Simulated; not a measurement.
# EuAl2Si2: a single-point run

Wanted: a converged single-point run for EuAl2Si2, and a check of what comes out. The structure is shown as the input types it.

Method: DFT PBE, scalar-relativistic, plane waves, PAW; settings changed (as first typed).

### Step 1. The starting structure

Symmetry: P-3m1, No. 164, trigonal system. The conventional cell has a = 4.195 Å, b = 4.195 Å, c = 7.013 Å, α = 90.00°, β = 90.00°, γ = 120.00°. Eu (site symmetry -3m) has 6 Si at 3.05 Å in its first shell of neighbours. Al (site symmetry 3m) has 4 Si at 2.52 to 2.59 Å in its first shell of neighbours. Si (site symmetry 3m) has 4 Al at 2.52 to 2.59 Å and 3 Eu at 3.05 Å in its first shell of neighbours.

Structure file:

```cif
data_structure
_symmetry_space_group_name_H-M 'P 1'
_symmetry_Int_Tables_number 1
_cell_length_a 7.0132
_cell_length_b 8.3896
_cell_length_c 8.3896
_cell_angle_alpha 120.000
_cell_angle_beta 90.000
_cell_angle_gamma 90.000
_cell_volume 427.50
loop_
_atom_site_label
_atom_site_type_symbol
_atom_site_fract_x
_atom_site_fract_y
_atom_site_fract_z
_atom_site_occupancy
Eu1 Eu 0.00000 0.50000 0.00000 1
Eu2 Eu 0.00000 0.00000 0.00000 1
Eu3 Eu 0.00000 0.50000 0.50000 1
Eu4 Eu 0.00000 0.00000 0.50000 1
Al1 Al 0.36622 0.83333 0.16667 1
Al2 Al 0.36622 0.33333 0.16667 1
Al3 Al 0.36622 0.83333 0.66667 1
Al4 Al 0.36622 0.33333 0.66667 1
Al5 Al 0.63378 0.16667 0.33333 1
Al6 Al 0.63378 0.66667 0.33333 1
Al7 Al 0.63378 0.16667 0.83333 1
Al8 Al 0.63378 0.66667 0.83333 1
Si1 Si 0.73488 0.83333 0.16667 1
Si2 Si 0.73488 0.33333 0.16667 1
Si3 Si 0.73488 0.83333 0.66667 1
Si4 Si 0.73488 0.33333 0.66667 1
Si5 Si 0.26512 0.16667 0.33333 1
Si6 Si 0.26512 0.66667 0.33333 1
Si7 Si 0.26512 0.16667 0.83333 1
Si8 Si 0.26512 0.66667 0.83333 1
```

### Step 2. The run

input.yaml reads:

```yaml
crystal:
  lattice:
    - [0.0, 0.0, -7.0132449709]
    - [8.389614861, -5.8e-09, 0.0]
    - [-4.1948074355, -7.2656195947, 0.0]
  atoms:
    - { symbol: Eu, position: [0.0, 0.5, 0.0], spin: 7.34 }
    - { symbol: Eu, position: [0.0, 0.0, 0.0], spin: 7.34 }
    - { symbol: Eu, position: [0.0, 0.5, 0.5], spin: 7.34 }
    - { symbol: Eu, position: [0.0, 0.0, 0.5], spin: 7.34 }
    - { symbol: Al, position: [0.3662215774, 0.8333333333, 0.1666666667] }
    - { symbol: Al, position: [0.3662215774, 0.3333333333, 0.1666666667] }
    - { symbol: Al, position: [0.3662215774, 0.8333333333, 0.6666666667] }
    - { symbol: Al, position: [0.3662215774, 0.3333333333, 0.6666666667] }
    - { symbol: Al, position: [0.6337784226, 0.1666666667, 0.3333333333] }
    - { symbol: Al, position: [0.6337784226, 0.6666666667, 0.3333333333] }
    - { symbol: Al, position: [0.6337784226, 0.1666666667, 0.8333333333] }
    - { symbol: Al, position: [0.6337784226, 0.6666666667, 0.8333333333] }
    - { symbol: Si, position: [0.7348847423, 0.8333333333, 0.1666666667] }
    - { symbol: Si, position: [0.7348847423, 0.3333333333, 0.1666666667] }
    - { symbol: Si, position: [0.7348847423, 0.8333333333, 0.6666666667] }
    - { symbol: Si, position: [0.7348847423, 0.3333333333, 0.6666666667] }
    - { symbol: Si, position: [0.2651152577, 0.1666666667, 0.3333333333] }
    - { symbol: Si, position: [0.2651152577, 0.6666666667, 0.3333333333] }
    - { symbol: Si, position: [0.2651152577, 0.1666666667, 0.8333333333] }
    - { symbol: Si, position: [0.2651152577, 0.6666666667, 0.8333333333] }
basis:
  ecutwfc: 420
  xc_grid: 2
kpoints:
  mp_grid: { grid: [1, 1, 1], shift: [0.0, 0.0, 0.0] }
hamiltonian:
  xc: pbe
scf:
  occupations: { method: gaussian, width: 0.05 }
  lower_state_search: "off"
  max_iter: 60
output:
  forces: true
  eigenvalues: true
  stress: true
magnetization:
  spin_polarized: true
```

On the command line:

```console
$ dft run input.yaml --threads 8 --pin off --max-ram 14336MiB --backend cpu --events-out ev --progress --plain --runs-dir out
```

What happens when this is run?

The program finished normally. That alone doesn't make the input a sound one.

The suspect setting: kpoints.mp_grid.grid is [1, 1, 1]. Band dispersion is ignored when only one k-point is used.

To check: set kpoints.mp_grid.grid to [3, 3, 3].

Of two timed runs behind this (inputs of 20 atoms), the shorter needed 2 s of wall time and the longer 15 s, on 8 threads of Arm Neoverse V2. Of these: PBE single point, 15 s. The hosts were shared, so the times are rough. The program was a development build.
